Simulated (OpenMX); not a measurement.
The system is NbIr.

```
CELL_PARAMETERS angstrom
2.85035 0.00000 0.00000
0.00000 2.85035 0.00000
0.00000 0.00000 3.86100
ATOMIC_POSITIONS crystal
Ir 0.00000 0.00000 0.00000
Nb 0.50000 0.50000 0.50000
```

- Program: OpenMX 3.8.5
- Task: single point
- Functional: PBE
- Potentials or basis: OpenMX 2013 PBE set, Ir7.0-s3p2d2f1, Nb7.0-s3p2d2, grid cutoff 400 Ry
- k mesh: 9 × 9 × 7
- Occupations: fermi-dirac, width 0.05 eV
- Spin: no spin polarisation

On this cell: pressure 10.6 GPa; largest force under 0.003 eV/Å; band gap on the k mesh none (metal or under the smearing width).

The same run follows on a disturbed copy (atoms moved at random, drawn with an rms of 0.05 Å):

```xyz
2
Lattice="2.8503 0.0000 0.0000 0.0000 2.8503 0.0000 0.0000 0.0000 3.8610" Properties=species:S:1:pos:R:3 pbc="T T T"
Ir    0.0060   -0.0085   -0.0042
Nb    1.4262    1.4569    1.8997
```

Task: What changes?

Result: The energy (extrapolated to zero smearing) moves by +4.8 meV/atom; pressure 10.8 GPa; largest force 0.416 eV/Å; band gap on the k mesh none (metal or under the smearing width).

Forces on the atoms (eV/Å):
```
Ir  -0.029  0.256 -0.326
Nb   0.030 -0.257  0.325
```

Caveats: the basis of atomic orbitals isn't converged, which shifts pressures, moduli and gaps.

Of two timed runs behind this (PBE single point; inputs of 2 atoms), the shorter needed 2.4 min of wall time and the longer 2.5 min, on one thread of Arm Neoverse V1. Launch command: `openmx NbIr.dat -nt 1 > NbIr.std`. The hosts were shared, so the times are rough.
